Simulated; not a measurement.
**Pd: equation of state with LDA**

The system is Pd.

```xyz
2
Lattice="2.7837 0.0000 0.0000 -1.3918 2.4107 0.0000 0.0000 0.0000 4.6289" Properties=species:S:1:pos:R:3 pbc="T T T"
Pd    0.0000    1.6071    1.1572
Pd    1.3918    0.8036    3.4717
```

This isn't the form of Pd at room conditions, which is fcc.

- Program: an electronic-structure code
- Task: equation of state
- Functional: LDA
- Potentials or basis: all-electron LAPW, scalar-relativistic
- Basis error allowed: 0.001 eV/atom
- k mesh: 11 × 11 × 6
- Occupations: fermi-dirac, width 0.05 eV
- Spin: no spin polarisation

The equilibrium volume is 14.22 Å³/atom (rough: see the caveat). The bulk modulus at fixed shape and positions is 227 GPa (rough).

Energy against volume, from the lowest point:
```tsv
volume (Å³/atom)	energy (meV/atom)
14.600	0.00
14.910	14.71
15.221	36.37
15.531	64.07
15.842	96.96
16.153	134.31
16.463	175.48
```

All runs of the series together: 2.4 min on 1 thread of Intel(R) Xeon(R) Processor @ 2.70GHz, with other jobs on the host.

Caveat: the minimum lies near or beyond the end of the volumes run; the cell was scaled at fixed shape and fractional positions, which overstates the stiffness of a crystal with free parameters, most of all of layers and chains.
